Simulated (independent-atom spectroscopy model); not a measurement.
Simulated survey. Each area is atoms × Dirac-Hartree-Slater cross section × dipole angular factor (unpolarised light) × TPP-2M mean free path, with flat transmission and tabulated elemental binding energies, so there are no chemical shifts. The TPP-2M gap parameter is set to 0, which shortens the paths if the solid is an insulator. The tabulated P 2p energy lies about 5 eV above that of elemental phosphorus, near the values of phosphates. At this photon energy non-dipole terms are ignored and TPP-2M is extrapolated. Listed are full shells bound by more than 14 eV, with kinetic energy above 150 eV and area above 1 % of the strongest (a doublet is listed only if both partners pass the cuts on binding and kinetic energy, and then whole if its stronger partner passes 1 %); Auger lines and the 2s levels of N, O and F are left out, and shallow levels are bands in real solids. Conditions: photon energy 2984.3 eV, 54.7° between source and analyser; density 3.999 g/cm³.

Problem. Every element of the compound shows at least one peak. Which elements are present, and in what ratio?

| binding energy (eV) | relative intensity |
| --- | --- |
| 16.2 | 1.4 |
| 47.3 | 5.8 |
| 50.5 | 3.1 |
| 81.4 | 3.5 |
| 99.2 | 3.4 |
| 99.8 | 1.8 |
| 135.3 | 5.1 |
| 136.2 | 2.6 |
| 149.7 | 11.8 |
| 189.3 | 14.9 |
| 307.2 | 18.7 |
| 311.9 | 13.1 |
| 496.5 | 32.7 |
| 521.3 | 17.2 |
| 628.1 | 15.3 |
| 1839.0 | 100.0 |
| 2145.5 | 99.2 |

In this model the signal per atom, relative to the largest, is 0.992 for the peak at 2145.5, 0.980 for the peak at 496.5, 1.00 for the peak at 1839.0.

Solution. Si₃P₃Rh. Assignments: 16.2 P 3s, 47.3 Rh 4p3/2, 50.5 Rh 4p1/2, 81.4 Rh 4s, 99.2 Si 2p3/2, 99.8 Si 2p1/2, 135.3 P 2p3/2, 136.2 P 2p1/2, 149.7 Si 2s, 189.3 P 2s, 307.2 Rh 3d5/2, 311.9 Rh 3d3/2, 496.5 Rh 3p3/2, 521.3 Rh 3p1/2, 628.1 Rh 3s, 1839.0 Si 1s, 2145.5 P 1s. Intensity over signal per atom gives P 99.2/0.992 ≈ 100, Rh 32.7/0.980 ≈ 33, Si 100.0/1.00 ≈ 100, in the ratio 3 : 1 : 3.
